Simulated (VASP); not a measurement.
Here is a VASP 6.6.1 calculation.

Contents of INCAR:

```
SYSTEM = HfS2
  PREC = Accurate
  ENCUT = 600
  EDIFF = 1E-7
  ISMEAR = -1
  SIGMA = 0.05
  LREAL = .False.
  LASPH = .True.
  NELM = 60
  ALGO = Normal
  ISIF = 3
  LWAVE = .False.
  LCHARG = .False.
  GGA = PS
  IVDW = 12
  IBRION = 2
  NSW = 60
  EDIFFG = -0.01
```

Contents of KPOINTS:

```
regular mesh
0
Gamma
  8 8 5
  0 0 0
```

File POSCAR:

```
HfS2
1.0
    3.6396641800      0.0000000000      0.0000000000
   -1.8198320900      3.1520416411      0.0000000000
    0.0000000000      0.0000000000      6.0555624700
Hf S
1 2
Direct
    0.0000000000      0.0000000000      0.0000000000
    0.3333333333      0.6666666667      0.2360479500
    0.6666666667      0.3333333333      0.7639520500
```

Potentials or basis: VASP PAW PBE potentials, release 64 (Hf_pv, S).

Run with:

```console
$ cat potpaw_PBE.64/Hf_pv/POTCAR potpaw_PBE.64/S/POTCAR > POTCAR
$ mpirun -np 1 vasp_std > vasp.out
```

Task: What does it give for the space group after relaxing (to 0.05 Å)?

Result: P-3m1 (No. 164).

Task: Estimate the dispersion energy per atom.

Result: -0.338 eV.

Task: Estimate the band gap on the k mesh.

Result: 0.52 eV, indirect (least direct gap 1.61 eV).

Task: Predict the relaxed volume.

Result: 20.21 Å³/atom.

Final structure:
```yaml
crystal:
  lattice:
    - [3.54506, 0.00000, 0.00000]
    - [-1.77253, 3.07011, 0.00000]
    - [0.00000, 0.00000, 5.57149]
  atoms:
    - { symbol: Hf, position: [0.00000, 0.00000, 0.00000] }
    - { symbol: S, position: [0.33333, 0.66667, 0.26164] }
    - { symbol: S, position: [0.66667, 0.33333, 0.73836] }
```

Caveat: the PAW data sets were made with another functional, which shifts forces and pressure a little; spin-orbit coupling is left out, which moves the levels of the heavy elements; an odd mesh through Γ misses points on the zone boundary, where band edges often lie. A hybrid or GW would open this gap; PBEsol tends to underestimate it.

Run time: the PBEsol+D3(BJ) cell relaxation behind this (3 atoms in its input) took 3.7 min (wall time) on one MPI rank of Intel Xeon 6975P-C (Granite Rapids). The host was shared, so the time is rough.
